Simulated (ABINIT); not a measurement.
Crystal: TiS.

```xyz
2
Lattice="3.2672 0.0000 0.0000 -1.6336 2.8295 0.0000 0.0000 0.0000 3.2171" Properties=species:S:1:pos:R:3 pbc="T T T"
Ti    1.6336    0.9432    0.0000
S     0.0000    0.0000    1.6085
```

The cell comes from a database or a generator and needn't be the stable form of this composition.

Base run:

| Quantity | Value |
| --- | --- |
| Program | ABINIT 10.8.3 (patched build) |
| Functional | RPBE |
| Potentials or basis | JTH PAW PBE v2.0 |
| Cutoff | 653 eV |
| k mesh | 9 × 9 × 8 |
| Occupations | fermi-dirac, width 0.05 eV |
| Spin | no spin polarisation |

Its results: band gap on the k mesh none (metal or under the smearing width); pressure 3.5 GPa.

After a change of settings the same cell gave: band gap on the k mesh none (metal or under the smearing width); pressure -5.8 GPa. Which change was it?
A. functional from RPBE to BLYP
B. functional from RPBE to LDA
C. functional from RPBE to WC
D. functional from RPBE to AM05

D.

AM05 binds more tightly than RPBE, so the same cell stands under less pressure.

Caveats: the PAW data sets were made with another functional, which shifts forces and pressure a little.

Runs at the PBE level aren't shown here.

Time and hardware: 8 timed runs behind this (inputs of 2 atoms) took 29 to 39 s of wall time each (median 36 s), on one thread of Arm Neoverse V1. For example: LDA single point, 29 s; RPBE single point, 34 s; WC single point, 35 s; BLYP single point, 36 s; AM05 single point, 36 s. Each time covers all that its run computed. The hosts were shared with other jobs, which can slow a run.
